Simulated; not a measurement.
Calculated ²³Na nuclear quadrupole resonance for KNaTi4P6O24

Cell: a Materials Project structure (computed, not necessarily an observed phase).

Space group R-3:H (No. 148); a = 8.5636, c = 22.8351 Å, γ = 120.00°.

| site | Wyckoff | site symmetry | x | y | z |
| --- | --- | --- | --- | --- | --- |
| K | 3a | -3. | 0.0000 | 0.0000 | 0.0000 |
| Na | 3b | -3. | 0.0000 | 0.0000 | 0.5000 |
| Ti3 | 6c | 3. | 0.0000 | 0.0000 | 0.6471 |
| Ti4 | 6c | 3. | 0.0000 | 0.0000 | 0.1477 |
| P | 18f | 1 | 0.0502 | 0.3829 | 0.4170 |
| O13 | 18f | 1 | 0.5361 | 0.7079 | 0.4712 |
| O16 | 18f | 1 | 0.8368 | 0.0401 | 0.3045 |
| O25 | 18f | 1 | 0.8046 | 0.8348 | 0.4065 |
| O28 | 18f | 1 | 0.3639 | 0.4996 | 0.5714 |

One atom of each set is listed; the run and its k-mesh use a cell of 36 atoms with edges of 9.08, 9.08, 9.08 Å.

All values are calculated (DFT, PBE, plane waves and PAW, scalar-relativistic, 420 eV cutoff, Γ-centred 3×3×3 k-points, Fermi–Dirac smearing 0.02 eV), not measured.

²³Na: I = 3/2, Q = 104.0 mb (year-2017 value). Static lattice, zero field.

Q: Predict the zero-field ²³Na lines of each site.

A: For I = 3/2 there is one line, ν = (|C_Q|/2)(1 + η²/3)^½.

```
site  atoms  V_zz (10²¹ V/m²)  C_Q (MHz)     η  line frequencies (MHz)
  Na      1             -0.92      -2.32  0.00                    1.16
```

An axis of threefold or higher order runs through Na, so V_zz lies along it and η is zero.

Run time: the run behind this (36 atoms in its input) took 90 s of wall time on one thread of Arm Neoverse V1. Launch command: `dft run input.yaml --threads 1 --pin off --max-ram 2560MiB --backend cpu --events-out ev --progress --plain --runs-dir out`. The host was shared, and the program was a development build.
